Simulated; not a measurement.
Settings and field gradients in CsSb2F7

Cell: a COD entry, ions relaxed with PBE at fixed cell.

```cif
data_CsSb2F7
_symmetry_space_group_name_H-M 'C2/c'
_symmetry_Int_Tables_number 15
_cell_length_a 19.3200
_cell_length_b 6.8900
_cell_length_c 5.5800
_cell_angle_alpha 90.000
_cell_angle_beta 90.000
_cell_angle_gamma 90.000
loop_
_atom_site_label
_atom_site_type_symbol
_atom_site_symmetry_multiplicity
_atom_site_Wyckoff_symbol
_atom_site_fract_x
_atom_site_fract_y
_atom_site_fract_z
Cs Cs 4 e 0.5000 0.7372 0.7500
Sb Sb 8 f 0.6660 0.2492 0.7588
F7 F 8 f 0.5650 0.2958 0.7994
F11 F 4 c 0.2500 0.2500 0.0000
F13 F 8 f 0.6280 0.0882 0.4867
F17 F 8 f 0.1594 0.9867 0.1118
```

One atom of each set is listed; the run and its k-mesh use a cell of 20 atoms with edges of 10.26, 10.26, 5.58 Å.

Reference run. Computed with an electronic-structure code: DFT, PBE, plane waves and PAW, scalar-relativistic, 420 eV cutoff, Γ-centred 3×3×4 k-points, Fermi–Dirac smearing 0.02 eV.

It gives V_zz (10²¹ V/m²) Sb -28.7 (η 0.14), F17 13.33 (η 0.11), Cs 9.35 (η 0.99), among others. Each of these runs changes the input as listed (caps on SCF iterations aside):

A. hamiltonian.pseudopotentials: {kind: paw} → {kind: paw, source: dft}; scf.occupations.width: 0.02 → not typed; scf.occupations.method: fermi_dirac → tetrahedron_uncorrected; crystal.symmetry: not typed → {detect: false}
B. scf.eigensolver.kind: not typed → davidson

(1) How does each run end, and how far do the gradients move?

Answers

(1) 

```json
{"run": "A", "Sb V_zz (η)": "-29.6 (0.14)", "F17 V_zz (η)": "13.33 (0.11)", "Cs V_zz (η)": "9.52 (0.99)", "largest change of a gradient tensor, all atoms": "0.91", "note": "converged; another set of PAW files; cutoff taken 1050 eV"}
{"run": "B", "Sb V_zz (η)": "-28.7 (0.14)", "F17 V_zz (η)": "13.33 (0.11)", "Cs V_zz (η)": "9.35 (0.99)", "largest change of a gradient tensor, all atoms": "0.00", "note": "converged"}
```

Run A moves them most, on Sb (V_zz from -28.7 to -29.6).

In run A the shift comes from hamiltonian.pseudopotentials: the other keys steer the path to self-consistency or leave the density as it is (the gap is far wider than the smearing).

On the reference run: At this cell the principal stresses reach 6 GPa in size with PBE, which can matter for small gradients. Without spin–orbit coupling (the program notes it for Cs and Sb) the gradients can shift by some per cent, and by up to a factor of two, as the program warns. With these PAW files V_zz is typically within 2 to 3 % of all-electron values, but misses above 10 % occur on Sb.

Cost: 3 timed runs behind this (inputs of 20 atoms) took 32 s to 3.8 min of wall time each, on 4 threads of AMD EPYC 7R43 (Zen 3). Launch command: `dft run input.yaml --threads 4 --pin off --max-ram 8192MiB --backend cpu --events-out ev --progress --plain --runs-dir out`. The hosts were shared, so the times are rough. The program was a development build.
